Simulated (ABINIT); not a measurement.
Write the native input for ABINIT 10.8.3 (patched build) that does the following.

```yaml
Task: equation of state
Functional: PBEsol
Potentials_or_basis: JTH PAW PBE v2.0
Cutoff: 707 eV
k_mesh: 8 × 8 × 8
Occupations: fermi-dirac, width 0.05 eV
Spin: collinear spin, ferromagnetic start
Starting_moments: "[0.0, 4.0] μB"
Fine-grid_cutoff: 1306.15 eV
```

Crystal: MnAu.

```
Au Mn
1.0
     3.18872    0.00000    0.00000
     0.00000    3.18872    0.00000
     0.00000    0.00000    3.30986
Au Mn
1 1
Direct
  0.00000 0.00000 0.00000
  0.50000 0.50000 0.50000
```

The cell comes from a database or a generator and needn't be the stable form of this composition.

The input as run:

run.abi

```
# Datasets: one volume each
ndtset 7
scalecart1 3*0.9795861087
scalecart2 3*0.9864848297
scalecart3 3*0.9932883884
scalecart4 3*1.0000000000
scalecart5 3*1.0066227096
scalecart6 3*1.0131594038
scalecart7 3*1.0196128224

# Pseudopotentials
pp_dirpath "./"
pseudos "Au.GGA_PBE-JTH.xml, Mn.GGA_PBE-JTH.xml"

# Structure
acell 6.0258169367 6.0258169367 6.25473458
rprim
     1.0000000000     0.0000000000     0.0000000000
     0.0000000000     1.0000000000     0.0000000000
     0.0000000000     0.0000000000     1.0000000000
ntypat 2
znucl 79 25
natom 2
typat 1 2
xred
     0.0000000000     0.0000000000     0.0000000000
     0.5000000000     0.5000000000     0.5000000000

# Plane-wave basis
ecut 26.0
pawecutdg 48.0
pawxcdev 0

# k points
kptopt 1
ngkpt 8 8 8
nshiftk 1
shiftk 0.0 0.0 0.0

# Exchange and correlation
ixc -116133

# Bands and occupations
nband 18
occopt 3
tsmear 0.00183747

# Spin
nsppol 2
spinat
     0.0000000000     0.0000000000     0.0000000000
     0.0000000000     0.0000000000     4.0000000000

# SCF cycle
nstep 100
tolvrs 1.0e-9

# Output
iomode 3
prtwf 0
prtden 0
prteig 0
prtebands 0
enunit 2
```

Potentials or basis: JTH PAW PBE v2.0.

Launch:

```bash
$ mpirun --bind-to none -np 4 abinit run.abi > log 2>&1
```

Results of the run:

```json
{"Equilibrium volume": "15.70 Å³/atom (rough: see the caveat)", "Bulk modulus at fixed shape and positions": "124 GPa (rough)"}
```

Caveat: pressures at fixed basis lie under the slope of the energies; the minimum lies near or beyond the end of the volumes run; the cell was scaled at fixed shape and fractional positions, which overstates the stiffness of a crystal with free parameters, most of all of layers and chains; the PAW data sets were made with another functional, which shifts forces and pressure a little.

Wall time 7 min on 4 MPI ranks on Arm Neoverse V2, with other jobs on the host, peak memory 0.76 GiB a rank.
